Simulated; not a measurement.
Geometry optimisation: input, command and trajectory.

```yaml
crystal:
  lattice:
    - [-2.9048444663, 2.9048444663, 2.2770554152]
    - [2.9048444663, -2.9048444663, 2.2770554152]
    - [2.9048444663, 2.9048444663, -2.2770554152]
  atoms:
    - { symbol: Zr, position: [0.1588070566, 0.6588070566, 0.8176141132] }
    - { symbol: Zr, position: [0.6588070566, 0.8411929434, 0.5] }
    - { symbol: Zr, position: [0.8411929434, 0.3411929434, 0.1823858868] }
    - { symbol: Zr, position: [0.3411929434, 0.1588070566, 0.5] }
    - { symbol: Ni, position: [0.75, 0.75, 0.0] }
    - { symbol: Ni, position: [0.25, 0.25, 0.0] }
basis:
  ecutwfc: 420
kpoints:
  mp_grid: { grid: [10, 10, 10] }
hamiltonian:
  xc: pbesol
scf:
  occupations: { method: gaussian, width: 0.1 }
output:
  forces: true
  stress: true
  eigenvalues: true
relax:
  adjacent_minimum: "off"
  f_tol: 0.008
  max_steps: 50
  cell: { stress_tol: 0.08, p_target: 90.0 }
```

```bash
dft run input.yaml --threads 1 --pin off --max-ram 2560MiB --backend cpu --events-out ev --progress --plain --runs-dir out
```

The calculation used an electronic-structure code, DFT PBEsol, scalar-relativistic, plane waves, PAW.

Of 6 frames 6 are shown, positions in Å and forces in eV/Å; the SCF threshold varies from step to step. Steps run on the plane waves of an earlier cell, with a Pulay correction in the pressure. The basis is chosen afresh for the last frame, the zero of the energies, and at times for earlier ones too; energy and pressure can step there, also at an unchanged geometry. Where two frames share a geometry here, they differ by under 2 meV/atom and 0.3 GPa. The relaxation lowers the enthalpy F + PV at the target pressure, so the free energy itself can rise.

```xyz
6
Lattice="-2.9048 2.9048 2.2771 2.9048 -2.9048 2.2771 2.9048 2.9048 -2.2771" Properties=species:S:1:pos:R:3:forces:R:3 pbc="T T T" step=1 free_energy_over_end_meV_per_atom=-190.53 pressure_GPa=78.24
Zr    3.8275    0.9226    0.0000   -0.1573   -0.1573    0.0000
Zr    1.9822    0.9226    2.2771    0.1573   -0.1573    0.0000
Zr   -0.9226    1.9822    2.2771    0.1573    0.1573    0.0000
Zr    0.9226    1.9822    0.0000   -0.1573    0.1573    0.0000
Ni    0.0000    0.0000    3.4156    0.0000    0.0000    0.0000
Ni    0.0000    0.0000    1.1385    0.0000    0.0000    0.0000
6
Lattice="-2.8516 2.8516 2.2366 2.8516 -2.8516 2.2366 2.8516 2.8516 -2.2366" Properties=species:S:1:pos:R:3:forces:R:3 pbc="T T T" step=2 free_energy_over_end_meV_per_atom=191.81 pressure_GPa=101.33
Zr    3.7362    0.8846    0.0000    0.2261    0.2261    0.0000
Zr    1.9670    0.8846    2.2366   -0.2261    0.2261    0.0000
Zr   -0.8846    1.9670    2.2366   -0.2261   -0.2261    0.0000
Zr    0.8846    1.9670    0.0000    0.2261   -0.2261    0.0000
Ni    0.0000    0.0000    3.3549    0.0000    0.0000    0.0000
Ni    0.0000    0.0000    1.1183    0.0000    0.0000    0.0000
6
Lattice="-2.8796 2.8796 2.2531 2.8796 -2.8796 2.2531 2.8796 2.8796 -2.2531" Properties=species:S:1:pos:R:3:forces:R:3 pbc="T T T" step=3 free_energy_over_end_meV_per_atom=-6.40 pressure_GPa=89.59
Zr    3.7843    0.9047    0.0000    0.0137    0.0137    0.0000
Zr    1.9749    0.9047    2.2531   -0.0137    0.0137    0.0000
Zr   -0.9047    1.9749    2.2531   -0.0137   -0.0137    0.0000
Zr    0.9047    1.9749    0.0000    0.0137   -0.0137    0.0000
Ni    0.0000    0.0000    3.3796    0.0000    0.0000    0.0000
Ni    0.0000    0.0000    1.1265    0.0000    0.0000    0.0000
6
Lattice="-2.8801 2.8801 2.2506 2.8801 -2.8801 2.2506 2.8801 2.8801 -2.2506" Properties=species:S:1:pos:R:3:forces:R:3 pbc="T T T" step=4 free_energy_over_end_meV_per_atom=-1.34 pressure_GPa=89.90
Zr    3.7852    0.9051    0.0000    0.0083    0.0083    0.0000
Zr    1.9750    0.9051    2.2506   -0.0083    0.0083    0.0000
Zr   -0.9051    1.9750    2.2506   -0.0083   -0.0083    0.0000
Zr    0.9051    1.9750    0.0000    0.0083   -0.0083    0.0000
Ni    0.0000    0.0000    3.3759    0.0000    0.0000    0.0000
Ni    0.0000    0.0000    1.1253    0.0000    0.0000    0.0000
6
Lattice="-2.8821 2.8821 2.2471 2.8821 -2.8821 2.2471 2.8821 2.8821 -2.2471" Properties=species:S:1:pos:R:3:forces:R:3 pbc="T T T" step=5 free_energy_over_end_meV_per_atom=-0.21 pressure_GPa=89.97
Zr    3.7881    0.9059    0.0000    0.0043    0.0043    0.0000
Zr    1.9762    0.9059    2.2471   -0.0043    0.0043    0.0000
Zr   -0.9059    1.9762    2.2471   -0.0043   -0.0043    0.0000
Zr    0.9059    1.9762    0.0000    0.0043   -0.0043    0.0000
Ni    0.0000    0.0000    3.3706    0.0000    0.0000    0.0000
Ni    0.0000    0.0000    1.1235    0.0000    0.0000    0.0000
6
Lattice="-2.8821 2.8821 2.2471 2.8821 -2.8821 2.2471 2.8821 2.8821 -2.2471" Properties=species:S:1:pos:R:3:forces:R:3 pbc="T T T" step=6 free_energy_over_end_meV_per_atom=0.00 pressure_GPa=89.96
Zr    3.7881    0.9059    0.0000    0.0042    0.0042    0.0000
Zr    1.9762    0.9059    2.2471   -0.0042    0.0042    0.0000
Zr   -0.9059    1.9762    2.2471   -0.0042   -0.0042    0.0000
Zr    0.9059    1.9762    0.0000    0.0042   -0.0042    0.0000
Ni    0.0000    0.0000    3.3706    0.0000    0.0000    0.0000
Ni    0.0000    0.0000    1.1235    0.0000    0.0000    0.0000
```

Time: 2.5 min on 1 thread of Arm Neoverse V1 (shared host), peak memory 0.58 GiB.

Spin polarisation was left out, and a magnetic state may lie lower.